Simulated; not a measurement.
GaP: the effect of functional

The system is GaP.

```xyz
4
Lattice="3.7898 0.0000 0.0000 -1.8949 3.2821 0.0000 0.0000 0.0000 6.2473" Properties=species:S:1:pos:R:3 pbc="T T T"
Ga    0.0000    2.1880    0.0003
Ga    1.8949    1.0940    3.1240
P     0.0000    2.1880    2.3362
P     1.8949    1.0940    5.4598
```

Measurements of this composition are mostly on another form, of space group No. 216.

The cell isn't the ideal one: volume scaled by 0.96.

Alike in all runs:

| Quantity | Value |
| --- | --- |
| Program | unnamed code |
| Task | single point |
| Potentials or basis | all-electron LAPW, scalar-relativistic |
| Basis error allowed | 0.002 eV/atom |
| k mesh | 8 × 8 × 4 |
| Occupations | fermi-dirac, width 0.05 eV |
| Spin | no spin polarisation |

```csv
functional,cutoff,gap on the mesh (eV),pressure (GPa),largest force (eV/Å)
LDA,265 eV (chosen from the basis error),?,?,?
PBEsol,264 eV (chosen from the basis error),1.35,3.1,0.01
r2SCAN,264 eV (chosen from the basis error),1.73,4.0,0.02
```

Q: What does the run with functional LDA give?

A: gap on the mesh 1.30 eV; pressure 0.7 GPa; largest force 0.01 eV/Å.

A k mesh can miss the band edges.

Wall-clock times with 4 atoms in the input: LDA single point, 20 s; PBEsol single point, 23 s; r2SCAN single point, 25 s. They ran on 2 threads of Arm Neoverse V1. Each time covers all that its run computed. The hosts were shared, so the times are rough. The program was a development build.
